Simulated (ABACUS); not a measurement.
WO3:

```xyz
4
Lattice="3.8062 0.0000 0.0000 0.0000 3.8062 0.0000 0.0000 0.0000 3.8062" Properties=species:S:1:pos:R:3 pbc="T T T"
W     0.0000    0.0000    0.0000
O     1.9031    0.0000    0.0000
O     0.0000    1.9031    0.0000
O     0.0000    0.0000    1.9031
```

The cell comes from a database or a generator and needn't be the stable form of this composition.

A run of ABACUS 3.10.1 on this cell left the log below. Logs are shortened: lines on timing, memory, paths and dates and some standing lists are left out, and cuts for length are marked.

```text
ABACUS v3.10.1

               Atomic-orbital Based Ab-initio Computation at UStc

 ------------------------------------------------------------------------------------

 READING GENERAL INFORMATION
                           global_out_dir = OUT.WO3/
                           global_in_card = INPUT
                               pseudo_dir = ./
                              orbital_dir =
                                    DSIZE = 4
                                    GSIZE = 1

 READING UNITCELL INFORMATION
                                    ntype = 2
                  lattice constant (Bohr) = 7.19268
              lattice constant (Angstrom) = 3.8062

 READING ATOM TYPE 1
                               atom label = W
                      L=0, number of zeta = 1
                      L=1, number of zeta = 1
                      L=2, number of zeta = 1
             number of atom for this type = 1

 READING ATOM TYPE 2
                               atom label = O
                      L=0, number of zeta = 1
                      L=1, number of zeta = 1
                      L=2, number of zeta = 1
             number of atom for this type = 3

                        TOTAL ATOM NUMBER = 4
DIRECT COORDINATES
    atom                   x                   y                   z     mag                  vx                  vy                  vz
taud_W1            0.0000000000        0.0000000000        0.0000000000  0.0000        0.0000000000        0.0000000000        0.0000000000
taud_O1            0.5000000000        0.0000000000        0.0000000000  0.0000        0.0000000000        0.0000000000        0.0000000000
taud_O2            0.0000000000        0.5000000000        0.0000000000  0.0000        0.0000000000        0.0000000000        0.0000000000
[... 234 lines left out ...]
----------------------------------------------------------
     Energy           Rydberg                 eV
----------------------------------------------------------
 E_KohnSham     -249.9118890095      -3400.2256884724
 E_Harris       -249.6550956562      -3396.7318356598
 E_Fermi        0.4518746008         6.1480693520
----------------------------------------------------------
[... 99 lines left out ...]
 Density error is 4.23598774982e-09
                          Error Threshold = 1.21742923397e-10
----------------------------------------------------------
     Energy           Rydberg                 eV
----------------------------------------------------------
 E_KohnSham     -250.7323936450      -3411.3892267509
 E_KS(sigma->0) -250.7323836155      -3411.3890902921
 E_Harris       -250.7326285692      -3411.3924230582
 E_band         -25.9545293164       -353.1294876115
 E_one_elec     -122.5465754926      -1667.3316970863
 E_Hartree      73.4521418480        999.3676594374
 E_xc           -57.5035824822       -782.3763771707
 E_Ewald        -144.1343574592      -1961.0485390136
 E_entropy(-TS) -0.0000200591        -0.0002729176
 E_descf        0.0000000000         0.0000000000
 E_exx          0.0000000000         0.0000000000
 E_Fermi        0.4600522303         6.2593317097
----------------------------------------------------------

 charge density convergence is achieved
 final etot is -3411.3892268 eV
 EFERMI = 6.2593317097 eV

 STATE ENERGY(eV) AND OCCUPATIONS    NSPIN == 1
 1/5 kpoint (Cartesian) = 0.0000 0.0000 0.0000 (5497 pws)
       1       -68.6538     0.00925926
       2       -32.9205     0.00925926
       3       -32.9205     0.00925926
       4       -32.9205     0.00925926
       5       -12.4394     0.00925926
       6       -11.6333     0.00925926
[... 130 lines left out ...]
      25        20.9950        0.00000
      26        22.4350        0.00000

------------------------------------------------------------------------------------------
 TOTAL-FORCE (eV/Angstrom)
------------------------------------------------------------------------------------------
                        W1         0.0000000000         0.0000000000         0.0000000000
                        O1         0.0000000000         0.0000000000         0.0000000000
                        O2         0.0000000000         0.0000000000         0.0000000000
                        O3         0.0000000000         0.0000000000         0.0000000000
------------------------------------------------------------------------------------------

----------------------------------------------------------------
 TOTAL-STRESS (KBAR)
----------------------------------------------------------------
       -12.1256831542        -0.0000000000         0.0000000000
        -0.0000000000       -12.1256831542        -0.0000000000
         0.0000000000        -0.0000000000       -12.1256831542
----------------------------------------------------------------
 TOTAL-PRESSURE: -12.125683 KBAR

 --------------------------------------------
 !FINAL_ETOT_IS -3411.3892267508804252 eV
 --------------------------------------------
```

Task: Write the input and the command behind it.

Result: Single point with PBEsol, no spin polarisation. The files as run (others can give the same):

INPUT
```
INPUT_PARAMETERS
suffix              WO3
calculation         scf
basis_type          pw
pseudo_dir          ./
latname             sc
symmetry            1
dft_functional      pbesol
ecutwfc             92
pseudo_rcut         7
nspin               1
nbands              26
ks_solver           dav
smearing_method     fd
smearing_sigma      0.00367493
scf_thr             1e-08
scf_nmax            100
mixing_type         broyden
mixing_beta         0.7
cal_force           1
cal_stress          1
out_chg             1
kpar                4
```

STRU
```
ATOMIC_SPECIES
W 183.8400 W.upf
O 15.9990 O.upf

LATTICE_CONSTANT
7.1926845517

ATOMIC_POSITIONS
Direct

W
0.0
1
0.0000000000 0.0000000000 0.0000000000 1 1 1

O
0.0
3
0.5000000000 0.0000000000 0.0000000000 1 1 1
0.0000000000 0.5000000000 0.0000000000 1 1 1
0.0000000000 0.0000000000 0.5000000000 1 1 1
```

KPT
```
K_POINTS
0
Gamma
6 6 6 0 0 0
```

Potentials or basis: PseudoDojo NC SR 0.5 PBE stringent, plane waves.
The run is started by
```sh
$ OMP_NUM_THREADS=1 mpirun -np 4 abacus > log
```

Run time: the PBEsol band structure behind this (4 atoms in its input) took 11 s on 4 MPI ranks of Intel Xeon 6975P-C (Granite Rapids). The host was shared, so the time is rough.
